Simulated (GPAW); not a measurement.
Input of a GPAW 26.7.0 run:

The input run.py:

```python
from ase.dft.bandgap import bandgap
from ase.io import read, write
from ase.units import GPa
from gpaw import GPAW, PW

atoms = read('POSCAR')
atoms.set_initial_magnetic_moments([6.0, 0.0, 0.0])

calc = GPAW(mode=PW(800),
            xc='PBE',
            kpts={'size': (9, 9, 9), 'gamma': True},
            occupations={'name': 'fermi-dirac', 'width': 0.05},
            nbands=31,
            convergence={'density': 1e-05, 'energy': 1e-05},
            maxiter=150,
            txt='gpaw.txt')
atoms.calc = calc
energy = atoms.get_potential_energy()
forces = atoms.get_forces()
stress = atoms.get_stress()
calc.write('gs.gpw')
write('result.traj', atoms)
print(f'Energy: {energy:.6f} eV')
print('Forces (eV/A):')
print(forces.round(4))
print('Stress (GPa):', (stress / GPa).round(3))
print('Moments:', calc.get_magnetic_moments().round(3))
print('Fermi level:', round(calc.get_fermi_level(), 4), 'eV')
print(f'Gap: {bandgap(calc)[0]:.4f} eV, direct: {bandgap(calc, direct=True)[0]:.4f} eV')
```

File POSCAR:

```
TbO2
1.0
    0.0000000000      2.6100000000      2.6100000000
    2.6100000000      0.0000000000      2.6100000000
    2.6100000000      2.6100000000      0.0000000000
Tb O
1 2
Direct
    0.0179940000     -0.0213190000      0.0167970000
    0.7503310000      0.7523680000      0.7437230000
    0.2453890000      0.2498820000      0.2511460000
```

Potentials or basis: GPAW PAW data sets (gpaw-data 1.2.1), pw.

Launch:

```console
$ OMP_NUM_THREADS=1 python run.py
```

Question: What does it give for the pressure?

Answer: 14.9 GPa.

Question: Estimate the site moments.

Answer: Tb +6.23; O +0.22 μB.

Question: Predict the net moment.

Answer: 6.99 μB per cell.

Question: Estimate the largest force.

Answer: 0.925 eV/Å.

Stress tensor (GPa, compression positive):
```
15.11  0.47 -0.19
 0.47 14.52 -0.46
-0.19 -0.46 15.12
```

Caveat: one-centre terms of the f shell are cut off; the magnetic or orbital state may not be the lowest; spin-orbit coupling is left out, which moves the levels of the heavy elements; an odd mesh through Γ misses points on the zone boundary, where band edges often lie; without U or exact exchange the f levels are misplaced, which can shift volumes. The state reached can hang on the start; a lower one may exist.

Timing: the PBE single point behind this (3 atoms in its input) needed 22 min (wall time) on one thread of Arm Neoverse V1. The host was shared, so the time is rough.
